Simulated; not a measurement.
**Zn: the effect of functional**

The system is Zn.

```
CELL_PARAMETERS angstrom
2.72237 0.00000 0.00000
-1.36118 2.35764 0.00000
0.00000 0.00000 5.06340
ATOMIC_POSITIONS crystal
Zn 0.66667 0.33333 0.75000
Zn 0.33333 0.66667 0.25000
```

The cell isn't the ideal one: volume scaled by 1.06.

Alike in all runs:

| Item | Value |
| --- | --- |
| Program | unnamed code |
| Task | single point |
| Potentials or basis | all-electron LAPW, scalar-relativistic |
| Cutoff | 252 eV (chosen from the basis error) |
| Basis error allowed | 0.001 eV/atom |
| k mesh | 11 × 11 × 6 |
| Occupations | fermi-dirac, width 0.05 eV |
| Spin | no spin polarisation |

```csv
functional,pressure (GPa)
LDA,?
PBEsol,-8.6
r2SCAN,-8.0
```

Q: What does the run with functional LDA give?

A: Pressure -11.6 GPa.

Cost: 3 timed runs behind this (inputs of 2 atoms) needed 22 to 30 s of wall time each, on one thread of Intel Xeon at 2.5 GHz (Skylake/Cascade Lake). The hosts were shared, so the times are rough. The program was a development build.
